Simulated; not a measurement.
Crystal: CaSi2.

```
CELL_PARAMETERS angstrom
3.85000 0.00000 0.00000
-1.92500 3.33420 0.00000
0.00000 0.00000 5.20000
ATOMIC_POSITIONS crystal
Ca 0.00000 0.00000 0.00000
Si 0.66667 0.33333 0.60000
Si 0.33333 0.66667 0.40000
```

Measurements of this composition are mostly on another form, of space group No. 166.

- Program: an electronic-structure code
- Task: relaxation of cell and atoms
- Functional: revPBE
- Dispersion: D4
- Potentials or basis: built-in PAW
- Cutoff: 420 eV (not typed: the program's choice for these potentials)
- k mesh: 8 × 8 × 5
- Occupations: fermi-dirac, width 0.05 eV
- Spin: no spin polarisation

At the start: volume 22.25 Å³/atom.

Task: Where does the relaxation end?

Result: It ends after 6 steps and the volume is 20.85 Å³/atom (-6.3 %); space group P-3m1 (No. 164, to 0.05 Å).

The path:
| step | energy change (eV) | largest force (eV/Å) | volume (Å³) |
| --- | --- | --- | --- |
| 1 | 0.0000 | 0.8528 | 66.75 |
| 2 | -0.1162 | 0.0841 | 65.04 |
| 3 | -0.1270 | 0.0857 | 61.07 |
| 4 | -0.1343 | 0.0190 | 62.63 |
| 5 | -0.1344 | 0.0059 | 62.55 |
| 6 | -0.1342 | 0.0059 | 62.55 |

Final structure:
```
CELL_PARAMETERS angstrom
3.86325 0.00000 0.00000
-1.93163 3.34568 0.00000
0.00000 0.00000 4.83947
ATOMIC_POSITIONS crystal
Ca 0.00000 0.00000 0.00000
Si 0.66667 0.33333 0.58663
Si 0.33333 0.66667 0.41337
```

Caveat: the plane-wave basis is chosen anew once the cell has moved, so the energies of steps on either side of that aren't comparable; pairwise dispersion overbinds metals, which lowers pressure and volume; the PAW data sets come from PBE, with cores solved anew for the run's functional, which leaves a small shift of forces and pressure.

Timing: the revPBE+D4 cell relaxation behind this (3 atoms in its input) took 14 s on 2 threads of Arm Neoverse N1, with a peak memory of 0.42 GiB. Launch command: `dft run input.yaml --threads 2 --pin off --max-ram 5632MiB --backend cpu --events-out ev --progress --plain --runs-dir out`. The host was shared with other jobs. The program was a development build.
